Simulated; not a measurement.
## Run, NbS2Cl2

input.yaml

```yaml
crystal:
  lattice:
    - [3.18251318, 5.62237236, 0.0]
    - [3.18251318, -5.62237236, 0.0]
    - [2.43843977, 0.0, -6.33252194]
  atoms:
    - { symbol: Cl, position: [0.4291, 0.0137, 0.2347] }
    - { symbol: Cl, position: [0.9863, 0.5709, 0.7653] }
    - { symbol: Cl, position: [0.5709, 0.9863, 0.7653] }
    - { symbol: Cl, position: [0.0137, 0.4291, 0.2347] }
    - { symbol: Nb, position: [0.1295, 0.8705, 0.0] }
    - { symbol: Nb, position: [0.8705, 0.1295, 0.0] }
    - { symbol: S, position: [0.8532, 0.8532, 0.3242] }
    - { symbol: S, position: [0.1468, 0.1468, 0.6758] }
    - { symbol: S, position: [0.6559, 0.6559, 0.1477] }
    - { symbol: S, position: [0.3441, 0.3441, 0.8523] }
  symmetry: { tolerance: 0.0003 }
kpoints:
  mp_grid: { grid: [5, 5, 4], shift: [0, 0, 0] }
  band_path:
    path:
      - [0.0, 0.0, 0.0]
      - [0.5, -0.5, 0.0]
      - [0.5, -0.5, -0.5]
      - [0.0, 0.0, -0.5]
      - [0.0, 0.0, 0.0]
      - [0.0, -0.5, -0.5]
      - [0.0, 0.0, 0.0]
      - [0.0, -0.5, 0.0]
    npoints: 8
magnetization:
  spin_polarized: false
scf:
  occupations: { method: fermi_dirac, width: 0.0698 }
  lower_state_search: "off"
  max_iter: 200
hamiltonian:
  pseudopotentials: { kind: paw }
  xc: pbesol
basis:
  ecutwfc: 420
  fft_grid_basis: typed
output:
  forces: true
  stress: true
  eigenvalues: true
  bader: true
  populations: true
  elf: true
  write_potential: true
  volumetric_format: npy
  dos:
    e_range: [-12, 8]
    de: 0.05
    projected: { site_lists: { Cl: [Cl], Nb: [Nb], S: [S] } }
checkpoint:
  read: saved_state
```

The saved state is an earlier solution for the same cell, perhaps on another mesh. 

Excerpt of what it printed:

```
Pseudopotentials: kind: paw
Pseudopotential: Cl, paw, valence charge 7, recommended cutoff 420 eV (normal), Cl.paw
Pseudopotential: Nb, paw, valence charge 13, recommended cutoff 420 eV (normal), Nb.paw
Pseudopotential: S, paw, valence charge 6, recommended cutoff 420 eV (normal), S.paw
Functional definition: PBEsol
  exchange = pbesol_x
  correlation = pbesol_c
Crystal: 10 atoms, lattice volume = 226.619 Å³
Basis set: ecut = 420 eV, 4447 PW (Γ), exchange–correlation on 90×90×96 points (8 copies of the dense FFT grid, shifted against one another)
Bands: 49, of which v1, the nominal top of the filled ones, is band 39 counted from 1 (38 counted from 0)
Symmetry: 4 space group operations
Space group: C2/m (ITA 12), of the structure as read, at distance tolerance 1.8e-3 Å
k-points: 33 of 100
Initial density: read from a saved state, or passed on in memory by an earlier SCF of this step, an earlier step, the calling program or the single point that the run made first
Functional: x = pbesol(κ = 0.804, μ = 0.1235), c = pbesol(β = 0.046)
Free energy (F): -16784.3219 eV
Harris-Foulkes:  -16784.3219 eV  (|F-HF|=2.15e-8)
Internal energy: -16784.3219 eV  (E = F + TS)
E sigma→0 (E₀):  -16784.3219 eV
Entropy (-TS):    0.0000 eV (-0.002 meV/atom)
Fermi energy:    6.6756 eV
--- Per-component energies (eV) ---
  E_band       = -511.3283
  E_kinetic    = 1846.4921
  E_local      = -4757.5913  (includes V_loc(G=0)·N_el)
  E_nonlocal   = 472.1868
  E_hartree    = 1702.1533
  E_xc         = -1151.8057
  E_vxc        = -1252.6553  (∫ρ·V_xc dr)
  E_paw        = -10937.5438  (= ΣΔE_a)
  E_vpaw       = -224.0660  (= ΣTr[D̂ρ^β])
  E_aug_tail   = 0.0004  (compensation charges beyond the density's cutoff)
  E_ewald      = -3959.1527
  E_core_change = 0.9389  (= ΣΔE_core)
  E_smearing   =  0.0000  (= −TS)
--- Forces (eV/Å), atoms counted from 1 ---
  atom   1  Cl    -0.1803     0.0833     0.6770
  atom   2  Cl     0.1803     0.0833    -0.6770
  atom   3  Cl     0.1803    -0.0833    -0.6770
  atom   4  Cl    -0.1803    -0.0833     0.6770
  atom   5  Nb     0.0000    -0.1907     0.0000
  atom   6  Nb     0.0000     0.1907     0.0000
  atom   7  S      0.0519     0.0000     0.6549
  atom   8  S     -0.0519     0.0000    -0.6549
  atom   9  S      0.4753     0.0000     0.4247
  atom  10  S     -0.4753     0.0000    -0.4247
--- Stress (GPa, compression-positive) ---
       -4.4143       0.0000       0.0429
        0.0000      -4.7532       0.0000
        0.0429       0.0000      -4.7308
  P = ⅓ Tr σ = -4.6328 GPa (-46.328 kbar)
--- Löwdin populations: 10 sites ---
  site symbol       q [e]
     0     Cl      7.2604
     1     Cl      7.2604
     2     Cl      7.2604
     3     Cl      7.2604
     4     Nb     12.3964
     5     Nb     12.3964
     6      S      5.8918
     7      S      5.8918
     8      S      5.8877
     9      S      5.8877
  spilling = 0.0078 (of n_electrons = 78.0000)
--- Bader charges: 10 sites ---
  site symbol  charge [e]  shift [e]
     0     Cl     -0.5722     0.0003
     1     Cl     -0.5722     0.0003
     2     Cl     -0.5722     0.0003
     3     Cl     -0.5722     0.0003
     4     Nb      1.7331     0.0018
     5     Nb      1.7331     0.0018
     6      S     -0.2946     0.0007
     7      S     -0.2947     0.0007
     8      S     -0.2940     0.0006
     9      S     -0.2940     0.0006
```

Origin: a database entry at a rescaled volume.

Run time: the run behind this (10 atoms in its input) took 80 s of wall time on one thread (processor not recorded). The program was a development build.
